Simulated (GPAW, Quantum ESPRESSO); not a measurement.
# NbB2: 3 runs at one level of theory

```
Nb B
1.0
     3.08600    0.00000    0.00000
    -1.54300    2.67255    0.00000
     0.00000    0.00000    3.30600
Nb B
1 2
Cartesian
  0.0000 0.0000 0.0000
  1.5430 0.8909 1.6530
  0.0000 1.7817 1.6530
```

Alike in all runs: task band structure; functional PBEsol; k mesh 10 × 10 × 8; occupations fermi-dirac, width 0.05 eV; no spin polarisation; no spin-orbit coupling. Pressure is positive in compression and, in plane waves, holds the error of the finite cutoff.

```
                               program and potentials  plane-wave cutoff (eV)  notes  pressure (GPa)
    GPAW, PAW data sets generated for this functional                     800      -           -0.69
                    Quantum ESPRESSO, GBRV 1.5 PBEsol                     612      -            0.19
Quantum ESPRESSO, PseudoDojo 0.4.1 SR PBEsol standard                    1116      -            1.00
```

The pressure spans -0.69 (GPAW, PAW data sets generated for this functional) to 1.00 GPa (Quantum ESPRESSO, PseudoDojo 0.4.1 SR PBEsol standard).

The functional is the same throughout but for its coding, so the spread measures potentials, basis and numerics; runs on potential files found faulty are left out.

Wall times with 3 atoms in the input: PBEsol band structure in Quantum ESPRESSO (2 runs), 13 to 43 s each on 2 MPI ranks. They ran on Arm Neoverse V1 or Arm Neoverse V2. Each time covers all that its run computed. The hosts were shared with other jobs, which can slow a run. Quantum ESPRESSO was version 7.5.
